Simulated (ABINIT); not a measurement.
Crystal: SiO2.

```
CELL_PARAMETERS angstrom
4.91656 0.00000 0.00000
-2.45828 4.25786 0.00000
0.00000 0.00000 5.43163
ATOMIC_POSITIONS crystal
Si 0.46880 0.00000 0.66667
Si 0.53120 0.53120 0.00000
Si 0.00000 0.46880 0.33333
O 0.73144 0.14454 0.45218
O 0.85546 0.58690 0.11885
O 0.41310 0.26856 0.78551
O 0.26856 0.41310 0.21449
O 0.58690 0.85546 0.88115
O 0.14454 0.73144 0.54782
```

The cell comes from a database or a generator and needn't be the stable form of this composition.

Base run:

```yaml
Program: ABINIT 10.8.3 (patched build)
Functional: PBE
Potentials_or_basis: JTH PAW PBE v2.0
Cutoff: 626 eV
k_mesh: 6 × 6 × 5
Occupations: fermi-dirac, width 0.05 eV
Spin: no spin polarisation
```

Its results: band gap on the k mesh 5.93 eV, indirect (least direct gap 6.23 eV); pressure 3.6 GPa; largest force 0.144 eV/Å.

Task: The run is repeated on the same cell with these changes: functional from PBE to PBEsol. What comes out?

Result: Band gap on the k mesh 5.81 eV, indirect (least direct gap 6.12 eV); pressure 0.9 GPa; largest force 0.050 eV/Å.

PBEsol binds more tightly than PBE, so the same cell stands under less pressure.

Caveats: an odd mesh through Γ misses points on the zone boundary, where band edges often lie (some runs); the PAW data sets were made with another functional, which shifts forces and pressure a little (some runs).

Not every run made on this cell is shown here.

Wall times with 9 atoms in the input: PBE single point, 2.9 min on one thread of Intel Xeon Platinum 8488C (Sapphire Rapids); PBEsol band structure, 9.8 min on one thread of Arm Neoverse V2. Launch command: `abinit run.abi > log 2>&1`. This isn't a like-for-like benchmark. The hosts were shared with other jobs, which can slow a run.
